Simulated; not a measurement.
**LiTaS2: the band gap up the ladder of functionals**

An exercise on one series of results from a longer session: the logs are not shown, and one member is left open.

The runs shown are made with an electronic-structure code. PAW datasets, plane waves. (Simulation; spin polarisation is off.)

**The structure to begin with**

The cell was relaxed beforehand with r2SCAN.

The symmetry is P6_3/mmc (No. 194, hexagonal); conventional cell a = 3.348 Å, c = 12.916 Å, 15.67 Å³ an atom. Near Li stand 6 S at 2.55 Å; near Ta stand 6 S at 2.49 Å; near S stand 3 Ta at 2.49 Å and 3 Li at 2.55 Å.

The structure in full:

```
Li Ta S
1.0
     3.34815    0.00000    0.00000
    -1.67408    2.89958    0.00000
     0.00000    0.00000   12.91570
Li Ta S
2 2 4
Direct
  0.00000 0.00000 0.50000
  0.00000 0.00000 0.00000
  0.00000 0.00000 0.75000
  0.00000 0.00000 0.25000
  0.66667 0.33333 0.62830
  0.33333 0.66667 0.37170
  0.33333 0.66667 0.12830
  0.66667 0.33333 0.87170
```

The first run:

input.yaml reads:

```yaml
crystal:
  lattice:
    - [3.3481516834, 0.0, 0.0]
    - [-1.6740758417, 2.8995844135, 0.0]
    - [0.0, 0.0, 12.9157036375]
  atoms:
    - { symbol: Li, position: [0.0, 0.0, 0.5] }
    - { symbol: Li, position: [0.0, 0.0, 0.0] }
    - { symbol: Ta, position: [0.0, 0.0, 0.75] }
    - { symbol: Ta, position: [0.0, 0.0, 0.25] }
    - { symbol: S, position: [0.6666666667, 0.3333333333, 0.6283011992] }
    - { symbol: S, position: [0.3333333333, 0.6666666667, 0.3716988008] }
    - { symbol: S, position: [0.3333333333, 0.6666666667, 0.1283011992] }
    - { symbol: S, position: [0.6666666667, 0.3333333333, 0.8716988008] }
kpoints:
  mp_grid: { grid: [12, 12, 2] }
  band_path:
    path:
      - [[0.0, 0.0, 0.0], [0.5, -3.150444042545e-17, 0.0], [0.3333333333333, 0.3333333333333, 0.0], [0.0, 0.0, 0.0], [0.0, 0.0, 0.5], [0.5, -3.150444042545e-17, 0.5], [0.3333333333333, 0.3333333333333, 0.5], [0.0, 0.0, 0.5]]
      - [[0.5, -3.150444042545e-17, 0.5], [0.5, -3.150444042545e-17, 0.0]]
      - [[0.3333333333333, 0.3333333333333, 0.5], [0.3333333333333, 0.3333333333333, 0.0]]
    npoints: 10
hamiltonian:
  xc: pbe
scf:
  occupations: { method: fermi_dirac, width: 0.02 }
  n_extra_bands: 6
output:
  forces: true
  stress: true
  eigenvalues: true
```

Command:

```bash
> dft run input.yaml --threads 4 --pin off --max-ram 5529MiB --backend cpu --events-out ev --progress --plain --runs-dir out
```

Among the steps run: PBE band path; Single point with r2SCAN; Single point with HSE06; PBE+SOC; PBE0.

One table of the session follows, with a row left open; its other results are not shown here.

| level | gap (eV) |
| --- | --- |
| PBE | 0.73 |
| r2SCAN | 0.86 |
| HSE06 | 1.14 |
| PBE+SOC | 0.71 |
| PBE0 | ? |

Estimate the missing values for PBE0.

The run gave: gap (eV): 1.77. In the column «gap (eV)» it is the highest.

Meshes: PBE 12×12×2, r2SCAN 12×12×2, HSE06 6×6×2, PBE+SOC 12×12×2, PBE0 6×6×2

In words: The gap runs from 0.71 eV (PBE+SOC) to 1.77 eV (PBE0). PBE reaches 64 % of the HSE06 value, and r2SCAN 76 %. PBE0 lies 0.63 eV above HSE06, which differs from it by screening the long-range exchange.

Limits of these values: Warnings in the runs' records: stress exchange threshold loose, stress scf threshold loose.

Run times: 5 timed runs behind this (inputs of 8 atoms) took 3.2 to 73 s of wall time each (median 14 s), on 4 threads of Intel Xeon Platinum 8488C (Sapphire Rapids). Of these: PBE band structure, 3.2 s; r2SCAN single point, 4.2 s; HSE06 single point, 68 s; PBE0 single point, 73 s. This isn't a like-for-like benchmark. The hosts were shared, so the times are rough. The program was a development build.
